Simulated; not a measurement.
The system is MnPt.

```
Pt Mn
1.0
     2.83000    0.00000    0.00000
     0.00000    2.83000    0.00000
     0.00000    0.00000    3.66000
Pt Mn
1 1
Cartesian
  1.4150 1.4150 1.8300
  0.0000 0.0000 0.0000
```

Base run:

```yaml
Program: an electronic-structure code
Functional: PBEsol
Potentials_or_basis: built-in PAW
Cutoff: "420 eV (not typed: the program's choice for these potentials)"
k_mesh: 9 × 9 × 7
Occupations: fermi-dirac, width 0.05 eV
Spin: no spin polarisation
```

Its results: band gap on the k mesh none (metal or under the smearing width); pressure -28.9 GPa.

Question: The run is repeated on the same cell with these changes: spin from no spin polarisation to collinear spin, ferromagnetic start. What comes out?

Answer: Band gap on the k mesh none (metal or under the smearing width); pressure -4.1 GPa; net moment 4.13 μB per cell; site moments Pt +0.36; Mn +3.70 μB.

Caveats: the PAW data sets come from PBE, with cores solved anew for the run's functional, which leaves a small shift of forces and pressure; the pressure on the cell as given is tens of GPa (some runs).

Time and hardware: of two timed runs behind this (PBEsol single point; inputs of 2 atoms), the shorter needed 1.6 s of wall time and the longer 4.7 s, on 2 threads of Arm Neoverse V1. The hosts were shared with other jobs. The program was a development build.
